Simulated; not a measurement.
**SnSeS: a single-point run**

The task is a single-point run on SnSeS. The structure is shown as the input types it.

Computed with an electronic-structure code (DFT, PBE, all-electron PAW with datasets made for the crystal, scalar-relativistic, unless a step's input says otherwise).

1 further run of the same task is left out (it didn't finish).

## (1) The structure to begin with

The structure is monoclinic, space group Cm (No. 8). Conventional cell: a = 6.513 Å, b = 3.760 Å, c = 6.364 Å, α = 90.00°, β = 90.00°, γ = 90.00°. Sn (site symmetry m) has 3 S at 2.14 to 2.67 Å and 3 Se at 2.70 to 2.93 Å as nearest neighbours. Se (site symmetry m) has 3 Sn at 2.70 to 2.93 Å as nearest neighbours. S (site symmetry m) has 3 Sn at 2.14 to 2.67 Å as nearest neighbours.

Coordinates:

```
Sn Se S
1.0
     3.76020    0.00000    0.00000
    -1.88010    3.25643    0.00000
     0.00000    0.00000    6.36403
Sn Se S
1 1 1
Direct
  0.27333 0.63667 0.02808
  0.00000 0.00000 0.75771
  0.72667 0.36333 0.21421
```

## (2) The calculation

The input, input.yaml:

```yaml
crystal:
  lattice:
    - [3.76020271, 0.0, 0.0]
    - [-1.880101355, 3.2564310702, 0.0]
    - [0.0, 0.0, 6.36402501]
  atoms:
    - { symbol: Sn, position: [0.2733333333, 0.6366666667, 0.0280759232] }
    - { symbol: Se, position: [0.0, 0.0, 0.7577104] }
    - { symbol: S, position: [0.7266666667, 0.3633333333, 0.2142146768] }
kpoints:
  mp_grid: { grid: [1, 1, 1] }
scf:
  occupations: { method: fermi_dirac, width: 0.03 }
  max_iter: 50
hamiltonian:
  xc: pbe
  pseudopotentials: { kind: all_electron, datasets: crystal }
output:
  forces: true
  stress: true
  eigenvalues: true
  efg: { contact_densities: true }
```

Command:

```sh
$ dft run input.yaml --threads 1 --pin off --max-ram 3072MiB --backend cpu --events-out ev --progress --plain --runs-dir out
```

What happens when this is run?

The run converged and reported no error, with warnings (crystal datasets made, gradients without spin orbit). It gives a pressure of 38 GPa and a largest force of 6.0 eV/Å, which is large; a structure far from rest gives such values too, whatever the setting.

The suspect setting: kpoints.mp_grid.grid is [1, 1, 1]. The zone is sampled at a single point, which suits only large cells or molecules.

To check: set kpoints.mp_grid.grid to [7, 7, 4].

Run times: of two timed runs behind this (inputs of 3 atoms), the shorter took 7 s of wall time and the longer 21 s, on one thread of Intel Xeon Platinum 8488C (Sapphire Rapids). The hosts were shared with other jobs. The program was a development build.
